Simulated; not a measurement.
**Ca3BN3, a database entry at a rescaled volume**

```
CELL_PARAMETERS angstrom
3.57015 0.00000 0.00000
0.00000 3.57015 0.00000
0.00000 0.00000 8.26161
ATOMIC_POSITIONS crystal
N 0.00000 0.00000 0.33540
N 0.00000 0.00000 0.66460
Ca 0.50000 0.50000 0.27780
Ca 0.50000 0.50000 0.72220
N 0.50000 0.50000 0.00000
Ca 0.00000 0.00000 0.00000
B 0.00000 0.00000 0.50000
```

Method: PBE, no spin polarisation; PAW, plane waves to 420 eV, 7×7×3 Γ-centred mesh, methfessel-paxton occupations (width 0.0356 eV), atoms fixed.

(1) What is the band gap?

(2) Is the cell too large or too small?

(3) What is the formation energy?

(4) Where is the largest force?

Origin: a database entry at a rescaled volume.

Answers

(1) The gap is 0.46 eV, indirect (the least direct gap found is 0.47 eV). A semilocal functional usually gives too small a gap.

(2) The pressure is -1.5 GPa (compression positive), so with the atoms held at these fractions the cell would first shrink. The principal stresses -3.0, -0.7, -0.7 GPa differ, so its shape would change too.

(3) -1.07 eV an atom against the elements' usual phases (free molecules for gases, crystals otherwise, with no correction for O₂ or N₂), so it is bound against them; other compounds may still compete. Relaxing would lower it.

(4) The largest is on Ca3 (and as large on other atoms): 0.22 eV/Å, components (0.00, 0.00, -0.22). It makes 0° with the line to a nearest neighbour, N5 at 2.30 Å, pointing towards it.

Time and hardware: the run behind this (7 atoms in its input) needed 4.8 s of wall time on one thread (processor not recorded). The program was a development build.
